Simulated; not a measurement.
CSO:

```xyz
3
Lattice="2.6007 -3.6279 0.0000 2.6007 3.6279 0.0000 -0.9310 0.0000 4.1416" Properties=species:S:1:pos:R:3 pbc="T T T"
S     0.6916    0.0000    4.1354
O     3.6703    0.0000    1.8075
C     2.7876    0.0000    1.0286
```

The cell comes from a database or a generator and needn't be the stable form of this composition.

```yaml
Program: an electronic-structure code
Task: single point
Functional: PBEsol
Potentials_or_basis: built-in PAW
Cutoff: "420 eV (not typed: the program's choice for these potentials)"
k_mesh: 7 × 7 × 7
Occupations: fermi-dirac, width 0.05 eV
Spin: no spin polarisation
```

On this cell: pressure -0.6 GPa; largest force 1.078 eV/Å; band gap on the k mesh 4.90 eV, indirect (least direct gap 4.98 eV).

The same run follows on a disturbed copy (atoms moved at random, drawn with an rms of 0.05 Å):

```xyz
3
Lattice="2.6007 -3.6279 0.0000 2.6007 3.6279 0.0000 -0.9310 0.0000 4.1416" Properties=species:S:1:pos:R:3 pbc="T T T"
S     0.6981   -0.0102    4.0996
O     3.6845   -0.0325    1.7736
C     2.8024   -0.0136    1.0945
```

What changes?

The energy moves by +81.4 meV/atom; pressure 1.6 GPa; largest force 7.839 eV/Å; band gap on the k mesh 4.55 eV, indirect (least direct gap 4.61 eV).

Forces on the atoms (eV/Å):
```
S    1.511  0.027  1.794
O    4.136 -0.045  3.644
C   -5.647  0.019 -5.437
```

Stress tensor (GPa, compression positive):
```
 4.09 -0.15  2.31
-0.15 -0.17 -0.13
 2.31 -0.13  0.89
```

Caveats: odd divisions of the mesh miss points on the zone boundary, where band edges often lie, so the gap on the mesh can be too wide; the PAW data sets come from PBE, with cores solved anew for the run's functional, which leaves a small shift of forces and pressure; forces of over 1 eV/Å show positions far from the minimum, so gaps and moduli don't describe the material at rest (some runs).

A k mesh can miss the band edges.

Of two timed runs behind this (PBEsol single point; inputs of 3 atoms), the shorter took 7.6 s of wall time and the longer 8.9 s, on one thread of Intel Xeon at 2.3 GHz. Launch command: `dft run input.yaml --threads 1 --pin off --max-ram 3584MiB --backend cpu --events-out ev --progress --plain --runs-dir out`. The hosts were shared, and the program was a development build.
